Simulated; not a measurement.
Runs of the program on GdMg. It takes space group Pm-3m (No. 221, cubic). The conventional cell has a = 3.824 Å, b = 3.824 Å, c = 3.824 Å, α = 90.00°, β = 90.00°, γ = 90.00°. Around Gd (site symmetry m-3m) lie 8 Mg at 3.31 Å. Around Mg (site symmetry m-3m) lie 8 Gd at 3.31 Å.

| spin | fixed moment (μB) | pressure (GPa) | moment (μB) |
| --- | --- | --- | --- |
| collinear, ferromagnetic start | 3.5 | 5.0 | 3.50 |
| collinear, program default start | 0.0 | 1.0 | 0.00 |
| collinear, ferromagnetic start | 14.0 | 6.9 | 14.00 |
| collinear, ferromagnetic start | 8.8 | (b) | 8.80 |
| collinear, ferromagnetic start | 10.5 | 4.3 | 10.50 |
| collinear, ferromagnetic start | 1.8 | (a) | 1.80 |
| collinear, ferromagnetic start | 7.0 | 0.5 | 7.00 |
| collinear, ferromagnetic start | 5.2 | 2.0 | 5.20 |

Alike in all rows: task single point; level PBE; potentials or basis built-in PAW; cell as given; k mesh 6 × 6 × 6; cutoff (eV) 420; smearing fermi-dirac 0.05 eV.

Problem. Estimate the missing entries.

Solution. (a) 3.7; (b) 1.2.

Caveats: the total moment is fixed, so each spin has its own Fermi level; the thresholds are loose for stress.

Cost: 8 timed runs behind this (PBE single point; inputs of 2 atoms) needed 3.5 to 7.6 s of wall time each (median 4.9 s), on 2 threads of Arm Neoverse N1. Launch command: `dft run input.yaml --threads 2 --pin off --max-ram 5632MiB --backend cpu --events-out ev --progress --plain --runs-dir out`. The hosts were shared, so the times are rough. The program was a development build.
